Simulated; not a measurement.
Input file:

```yaml
crystal:
  lattice:
    - [4.615730684, 0.0, 0.0]
    - [1.2429230331, 4.4452347611, 0.0]
    - [0.0, 0.0, 24.6673857522]
  atoms:
    - { symbol: W, position: [0.555918513, 0.2156624745, 0.3040451905] }
    - { symbol: B, position: [0.6817725301, 0.6817725301, 0.3158142171] }
    - { symbol: W, position: [0.1478825856, 0.8076265471, 0.3275832438] }
    - { symbol: W, position: [0.0035108279, 0.3437668664, 0.3777195036] }
    - { symbol: B, position: [0.4696208834, 0.4696208834, 0.3894885303] }
    - { symbol: W, position: [0.5954749005, 0.935730939, 0.4012575569] }
    - { symbol: W, position: [0.1316152197, 0.7913591813, 0.4513938168] }
    - { symbol: B, position: [0.2574692368, 0.2574692368, 0.4631628434] }
    - { symbol: W, position: [0.7235792923, 0.3833232539, 0.4749318701] }
    - { symbol: W, position: [0.5792075347, 0.9194635731, 0.5250681299] }
    - { symbol: B, position: [0.0453175902, 0.0453175902, 0.5368371566] }
    - { symbol: W, position: [0.1711716073, 0.5114276457, 0.5486061832] }
    - { symbol: W, position: [0.7073119265, 0.367055888, 0.5987424431] }
    - { symbol: B, position: [0.8331659436, 0.8331659436, 0.6105114697] }
    - { symbol: W, position: [0.2992759991, 0.9590199606, 0.6222804964] }
    - { symbol: W, position: [0.1549042414, 0.4951602799, 0.6724167562] }
    - { symbol: B, position: [0.6210142969, 0.6210142969, 0.6841857829] }
    - { symbol: W, position: [0.746868314, 0.0871243524, 0.6959548095] }
basis:
  ecutwfc: 420
kpoints:
  mp_grid: { grid: [8, 8, 1] }
hamiltonian:
  xc: pbe
scf:
  occupations: { method: gaussian, width: 0.1 }
output:
  forces: true
  eigenvalues: true
  write_density: true
  write_potential: true
  elf: true
  volumetric_format: npy
relax:
  adjacent_minimum: "off"
  f_tol: 0.02
  max_steps: 60
efield:
  axis: 3
  dipole_correction: true
  ramp_width: 0.04
```

Command:
```bash
dft run input.yaml --threads 4 --pin off --max-ram 10240MiB --backend cpu --events-out ev --progress --plain --runs-dir out
```

Computed with an electronic-structure code, DFT PBE, scalar-relativistic, plane waves, PAW.

Abridged output:

```
Pseudopotentials: kind: paw
Pseudopotential: W, paw, valence charge 14, recommended cutoff 420 eV (normal)
Pseudopotential: B, paw, valence charge 3, recommended cutoff 420 eV (normal)
Functional definition: PBE
Crystal: 18 atoms, lattice volume = 506.126 Å³
Basis set: ecut = 420 eV, 9899 PW (Γ), exchange–correlation on 64×64×360 points (8 copies of the dense FFT grid, shifted against one another)
Bands: 112, of which v1, the nominal top of the filled ones, is band 93 counted from 1 (92 counted from 0)
Symmetry: 1 space group operations
k-points: 34 of 64 (time reversal used)
Initial density: superposition of atomic densities (neutral atoms: chi_scale 0, normalization atom), corrected by the library's trained network
Initial wavefunctions: pseudopotential atomic-orbital guess
Functional: x = pbe(κ = 0.804, μ = 0.21951497), c = pbe(β = 0.06672455)
SCF iter   1: F=—  HF=-125548.962453 eV  |F-HF|=—  |Δ(HF+E_count)|=         —  Δρ=5.69e-3  dr2=7.10e-1  ethr=1.77e-3  p=0.000 e·Å  D=1.43e-13 V/Å  ΔV_dip= 0.00 eV  dr2_dipole=3.03e-6  V_vac-E_F(+/−)=4.32/4.32 eV  ⟨swp⟩=9.3  Hψ=18917  notcnv=0
efield: sawtooth ramp at fractional position 0.9800 (placed from the atoms, in the widest stretch of the axis that holds none; the zero of the levels goes with the place), width 0.0400; the density the first Hamiltonian is built on has a dipole p = 0.000 e·Å; the dipole correction subtracts the counter field D = 1.43e-13 V/Å, which shifts the + side's vacuum level by  0.00 eV against the − side's; the planar-averaged density in the ramp window peaks in size at 2.4e-5 e/Å³
   ...
  k-point 1: bands = ["-67.0830", "-67.0657", "-67.0432", "-67.0103", "-67.0027", "-66.9720", "-66.9522", "-66.9484", "-66.9174", "-66.9172", "-66.8847", "-66.8825", "-31.8278", "-31.8120", "-31.7632", "-31.7262", "-31.7048", "-31.6741", "-31.6416", "-31.6213", "-31.5725", "-31.5254", "-31.5018", "-31.4767", "-31.4260", "-31.4190", "-31.3709", "-31.3258", "-31.2999", "-31.2898", "-31.2642", "-31.2275", "-31.2100", "-31.1850", "-31.1058", "-31.0844", "-31.0394", "-31.0295", "-30.9859", "-30.9431", "-30.9088", "-30.8544", "-30.8237", "-30.8130", "-30.7543", "-30.7415", "-30.7301", "-30.7135", "-4.7787", "-3.9258", "-2.3399", "-1.7453", "-0.9916", "-0.8372", "0.6555", "0.7999", "1.2513", "1.617 ...
  k-point 2: bands = ["-67.0736", "-67.0589", "-67.0392", "-67.0136", "-67.0017", "-66.9787", "-66.9531", "-66.9490", "-66.9229", "-66.9228", "-66.8843", "-66.8821", "-31.8195", "-31.7990", "-31.7607", "-31.7309", "-31.6762", "-31.6730", "-31.6502", "-31.6279", "-31.5657", "-31.5488", "-31.5026", "-31.4732", "-31.4241", "-31.3783", "-31.3670", "-31.3435", "-31.2848", "-31.2665", "-31.2480", "-31.2269", "-31.2023", "-31.1725", "-31.1409", "-31.0771", "-31.0429", "-31.0185", "-30.9769", "-30.9455", "-30.9244", "-30.8723", "-30.8367", "-30.8263", "-30.7608", "-30.7575", "-30.7516", "-30.7301", "-4.3978", "-3.6393", "-2.1453", "-1.6873", "-0.9765", "-0.5824", "0.2597", "0.5353", "1.1316", "1.561 ...
--- Relaxed structure (13 steps of the walk, 13 accepted, 0 SCFs on fresh bases) ---
  F+E_penalty+E_count = -125549.65141420 eV   max|allowed force component| = 7.826e-3 eV/Å
  atoms:
    - { symbol: W, position: [0.55330129, 0.20269661, 0.31227832] }
    - { symbol: B, position: [0.68449432, 0.69022043, 0.31403865] }
    - { symbol: W, position: [0.16151057, 0.78674350, 0.32939549] }
    - { symbol: W, position: [-0.00972880, 0.33588971, 0.37373175] }
    - { symbol: B, position: [0.45131020, 0.45970840, 0.39457116] }
    - { symbol: W, position: [0.59653654, 0.92794041, 0.40240591] }
    - { symbol: W, position: [0.12863363, 0.79867651, 0.45233569] }
    - { symbol: B, position: [0.26251459, 0.26858590, 0.45879887] }
    - { symbol: W, position: [0.73264674, 0.37945786, 0.47514980] }
    - { symbol: W, position: [0.57013943, 0.92332897, 0.52485026] }
    - { symbol: B, position: [0.04027087, 0.03420020, 0.54120096] }
    - { symbol: W, position: [0.17415199, 0.50410978, 0.54766428] }
    - { symbol: W, position: [0.70625045, 0.37484685, 0.59759425] }
    - { symbol: B, position: [0.85147754, 0.84307968, 0.60542846] }
    - { symbol: W, position: [0.31251598, 0.96689670, 0.62626823] }
    - { symbol: W, position: [0.14127610, 0.51604300, 0.67060444] }
    - { symbol: B, position: [0.61829360, 0.61256737, 0.68596168] }
    - { symbol: W, position: [0.74948631, 0.10008949, 0.68772171] }
```

The relaxation met its thresholds.

It took 19 min on 4 threads of Arm Neoverse V1, on a shared host, peak memory 2.3 GiB.

Spin-orbit coupling is left out, which matters for the bands of heavy elements.
